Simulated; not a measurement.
A relaxation computed with an electronic-structure code, from input to last step.

```yaml
crystal:
  lattice:
    - [2.1585286504, 1.2462270973, 10.0041877458]
    - [-2.1585286504, 1.2462270973, 10.0041877458]
    - [0.0, -2.4924541947, 10.0041877458]
  atoms:
    - { symbol: Bi, position: [0.608, 0.608, 0.608] }
    - { symbol: Bi, position: [0.392, 0.392, 0.392] }
    - { symbol: Te, position: [0.212, 0.212, 0.212] }
    - { symbol: Te, position: [0.788, 0.788, 0.788] }
    - { symbol: S, position: [0.0, 0.0, 0.0] }
basis:
  ecutwfc: 420
kpoints:
  mp_grid: { grid: [6, 6, 6] }
hamiltonian:
  xc: pbe
scf:
  occupations: { method: gaussian, width: 0.1 }
  lower_state_search: "off"
output:
  forces: true
  stress: true
  eigenvalues: true
relax:
  adjacent_minimum: "off"
  f_tol: 0.04
  max_steps: 70
  cell: { stress_tol: 0.4 }
```

```bash
dft run input.yaml --threads 1 --pin off --max-ram 2560MiB --backend cpu --events-out ev --progress --plain --runs-dir out
```

Theory: DFT PBE, scalar-relativistic, plane waves, PAW.

Of 6 frames 6 are shown, positions in Å and forces in eV/Å; the SCF threshold varies from step to step. Steps run on the plane waves of an earlier cell, with a Pulay correction in the pressure. The basis is chosen afresh for the last frame, the zero of the energies, and at times for earlier ones too; energy and pressure step there, also at an unchanged geometry. The end is built of layers, and without a dispersion correction their distances are poorly fixed.

```xyz
5
Lattice="2.1585 1.2462 10.0042 -2.1585 1.2462 10.0042 0.0000 -2.4925 10.0042" Properties=species:S:1:pos:R:3:forces:R:3 pbc="T T T" step=1 free_energy_over_end_meV_per_atom=20.65 pressure_GPa=-1.33
Bi    0.0000    0.0000   18.2476    0.0000    0.0000   -0.4127
Bi    0.0000    0.0000   11.7649    0.0000    0.0000    0.4127
Te    0.0000    0.0000    6.3627    0.0000    0.0000    0.6824
Te    0.0000    0.0000   23.6499    0.0000    0.0000   -0.6824
S     0.0000    0.0000    0.0000    0.0000    0.0000    0.0000
5
Lattice="2.1558 1.2447 9.7764 -2.1558 1.2447 9.7764 0.0000 -2.4893 9.7764" Properties=species:S:1:pos:R:3:forces:R:3 pbc="T T T" step=2 free_energy_over_end_meV_per_atom=16.82 pressure_GPa=1.93
Bi    0.0000    0.0000   17.8122    0.0000    0.0000    0.5840
Bi    0.0000    0.0000   11.5169    0.0000    0.0000   -0.5840
Te    0.0000    0.0000    6.3433    0.0000    0.0000   -0.4869
Te    0.0000    0.0000   22.9858    0.0000    0.0000    0.4869
S     0.0000    0.0000    0.0000    0.0000    0.0000    0.0000
5
Lattice="2.1650 1.2499 9.9861 -2.1650 1.2499 9.9861 0.0000 -2.4999 9.9861" Properties=species:S:1:pos:R:3:forces:R:3 pbc="T T T" step=3 free_energy_over_end_meV_per_atom=3.92 pressure_GPa=0.10
Bi    0.0000    0.0000   18.2692    0.0000    0.0000   -0.1107
Bi    0.0000    0.0000   11.6893    0.0000    0.0000    0.1107
Te    0.0000    0.0000    6.5028    0.0000    0.0000    0.0704
Te    0.0000    0.0000   23.4556    0.0000    0.0000   -0.0704
S     0.0000    0.0000    0.0000    0.0000    0.0000    0.0000
5
Lattice="2.1551 1.2443 10.2154 -2.1551 1.2443 10.2154 0.0000 -2.4885 10.2154" Properties=species:S:1:pos:R:3:forces:R:3 pbc="T T T" step=4 free_energy_over_end_meV_per_atom=1.25 pressure_GPa=0.00
Bi    0.0000    0.0000   18.7001    0.0000    0.0000   -0.0596
Bi    0.0000    0.0000   11.9461    0.0000    0.0000    0.0596
Te    0.0000    0.0000    6.6959    0.0000    0.0000    0.0595
Te    0.0000    0.0000   23.9503    0.0000    0.0000   -0.0595
S     0.0000    0.0000    0.0000    0.0000    0.0000    0.0000
5
Lattice="2.1504 1.2416 10.4509 -2.1504 1.2416 10.4509 0.0000 -2.4831 10.4509" Properties=species:S:1:pos:R:3:forces:R:3 pbc="T T T" step=5 free_energy_over_end_meV_per_atom=0.17 pressure_GPa=0.12
Bi    0.0000    0.0000   19.1600    0.0000    0.0000    0.0263
Bi    0.0000    0.0000   12.1928    0.0000    0.0000   -0.0263
Te    0.0000    0.0000    6.9293    0.0000    0.0000   -0.0343
Te    0.0000    0.0000   24.4236    0.0000    0.0000    0.0343
S     0.0000    0.0000    0.0000    0.0000    0.0000    0.0000
5
Lattice="2.1504 1.2416 10.4509 -2.1504 1.2416 10.4509 0.0000 -2.4831 10.4509" Properties=species:S:1:pos:R:3:forces:R:3 pbc="T T T" step=6 free_energy_over_end_meV_per_atom=0.00 pressure_GPa=0.12
Bi    0.0000    0.0000   19.1600    0.0000    0.0000    0.0263
Bi    0.0000    0.0000   12.1928    0.0000    0.0000   -0.0263
Te    0.0000    0.0000    6.9293    0.0000    0.0000   -0.0342
Te    0.0000    0.0000   24.4236    0.0000    0.0000    0.0342
S     0.0000    0.0000    0.0000    0.0000    0.0000    0.0000
```

It took 64 s on 1 thread of Arm Neoverse V2, with other jobs on the host, peak memory 0.51 GiB.

The k mesh is coarse. Spin–orbit coupling is left out, which can shift energies with elements as heavy as these.